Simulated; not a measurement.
# YbIn₂Ni, relaxation

Launch command:

```bash
dft run input.yaml --threads 2 --pin off --max-ram 4096MiB --backend cpu --events-out ev --progress --plain --runs-dir out
```

Input:

```yaml
crystal:
  lattice:
    - [2.15240597, 5.16273566, 0.0]
    - [2.15240597, -5.16273566, 0.0]
    - [0.0, 0.0, -7.57767648]
  atoms:
    - { symbol: Ni, position: [0.78122, 0.21878, 0.75] }
    - { symbol: Ni, position: [0.21878, 0.78122, 0.25] }
    - { symbol: Yb, position: [0.06221, 0.93779, 0.75] }
    - { symbol: Yb, position: [0.93779, 0.06221, 0.25] }
    - { symbol: In, position: [0.35197, 0.64803, 0.94763] }
    - { symbol: In, position: [0.64803, 0.35197, 0.44763] }
    - { symbol: In, position: [0.64803, 0.35197, 0.05237] }
    - { symbol: In, position: [0.35197, 0.64803, 0.55237] }
kpoints:
  mp_grid: { grid: [5, 5, 3], shift: [0, 0, 0] }
magnetization:
  spin_polarized: true
scf:
  occupations: { method: gaussian, width: 0.0244 }
  lower_state_search: "off"
hamiltonian:
  pseudopotentials: { kind: paw }
  xc: pbe
basis:
  ecutwfc: 420
  fft_grid_basis: typed
relax:
  max_steps: 60
output:
  forces: true
  stress: true
  eigenvalues: true
  bader: true
  populations: true
  elf: true
  write_potential: true
  volumetric_format: npy
  dos:
    e_range: [-12, 8]
    de: 0.05
    projected: { site_lists: { In: [In], Ni: [Ni], Yb: [Yb] } }
  write_density: true
checkpoint:
  read: saved_state
```

Origin of the cell: a database entry, scaled a little.

The saved state is a converged single point of the same cell.

Steps:

```
step  ΔF (meV/atom)  max force component (eV/Å)  SCF iterations  step was
   1            0.0                       0.131              13  accepted
   2            1.0                       0.219              10  rejected
   3           -0.7                       0.007              11  accepted
```

Step 1, with forces in eV/Å:

```xyz
8
Lattice="2.152 5.163 0.000 2.152 -5.163 0.000 0.000 0.000 -7.578" Properties=species:S:1:pos:R:3:forces:R:3 pbc="T T T" step=1
Ni    2.152    2.904   -5.683    0.000   -0.018    0.000
Ni    2.152   -2.904   -1.894    0.000    0.018    0.000
Yb    2.152   -4.520   -5.683    0.000   -0.016    0.000
Yb    2.152    4.520   -1.894    0.000    0.016    0.000
In    2.152   -1.528   -7.181    0.000    0.131   -0.066
In    2.152    1.528   -3.392    0.000   -0.131   -0.066
In    2.152    1.528   -0.397    0.000   -0.131    0.066
In    2.152   -1.528   -4.186    0.000    0.131    0.066
```

Step 3, with forces in eV/Å:

```xyz
8
Lattice="2.152 5.163 0.000 2.152 -5.163 0.000 0.000 0.000 -7.578" Properties=species:S:1:pos:R:3:forces:R:3 pbc="T T T" step=3
Ni    2.152    2.907   -5.683    0.000   -0.007    0.000
Ni    2.152   -2.907   -1.894    0.000    0.007    0.000
Yb    2.152   -4.513   -5.683    0.000    0.007    0.000
Yb    2.152    4.513   -1.894    0.000   -0.007    0.000
In    2.152   -1.510   -7.188    0.000   -0.003   -0.002
In    2.152    1.510   -3.399    0.000    0.003   -0.002
In    2.152    1.510   -0.389    0.000    0.003    0.002
In    2.152   -1.510   -4.178    0.000   -0.003    0.002
```

```
Free energy lowered by  : 0.7 meV/atom
Final pressure          : 1.06 GPa
Relaxation steps listed : 3
Gap on the mesh         : none (metal)
```

Caveats: f shells without a U or exact exchange are poorly placed; no moments, though an odd count or open d shells may carry them; no spin-orbit coupling, though heavy elements are present; the SCF threshold is looser than advised for a stress; the k mesh is coarse if the cell is a metal; the relaxation held the start's symmetry, so the end may be a saddle point.

The run took 62 s on 2 threads of Intel(R) Xeon(R) 6975P-C (Granite Rapids), with other jobs on the host, peak memory 0.84 GiB, from a saved density.
